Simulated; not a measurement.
## BaGaBO3F2, one structure, two calculations

Cell: a Materials Project structure (computed, not necessarily an observed phase).

Space group P6_3/m (No. 176); a = 4.9478, c = 9.8662 Å, γ = 120.00°.

```
site  Wyckoff  site symmetry       x       y       z
  Ba       2b           -3..  0.0000  0.0000  0.0000
  Ga       2c           -6..  0.3333  0.6667  0.2500
   B       2d           -6..  0.6667  0.3333  0.2500
   O       6h            m..  0.9345  0.6233  0.2500
   F       4f            3..  0.3333  0.6667  0.4523
```

One atom of each set is listed.

First run. All values are calculated (DFT, PBE, plane waves and PAW, scalar-relativistic, 420 eV cutoff, Γ-centred 5×5×2 k-points, Fermi–Dirac smearing 0.02 eV), not measured.

| site | V_zz (10²¹ V/m²) | η |
| --- | --- | --- |
| Ba | 0.18 | 0.00 |
| Ga | 5.99 | 0.00 |
| B | 2.41 | 0.00 |
| O | 7.37 | 0.06 |
| F | 6.22 | 0.00 |

Second run. The same atoms and settings, except that the cutoff is 550 eV.

Question: Given the first result, estimate the second.

Answer: 

```json
{"site": "Ba", "V_zz": "0.17", "η": "0.00", "change of V_zz": "-0.01"}
{"site": "Ga", "V_zz": "5.99", "η": "0.00", "change of V_zz": "0.00"}
{"site": "B", "V_zz": "2.42", "η": "0.00", "change of V_zz": "+0.01"}
{"site": "O", "V_zz": "7.39", "η": "0.06", "change of V_zz": "+0.02"}
{"site": "F", "V_zz": "6.24", "η": "0.00", "change of V_zz": "+0.02"}
```

No V_zz moves by more than 0.03.

Without spin–orbit coupling (the program notes it for Ba) the gradients can shift by some per cent, and by up to a factor of two, as the program warns.

Of two timed runs behind this (inputs of 16 atoms), the shorter took 19 s of wall time and the longer 27 s, on one thread of Arm Neoverse V1. Launch command: `dft run input.yaml --threads 1 --pin off --max-ram 2560MiB --backend cpu --events-out ev --progress --plain --runs-dir out`. The hosts were shared, and the program was a development build.
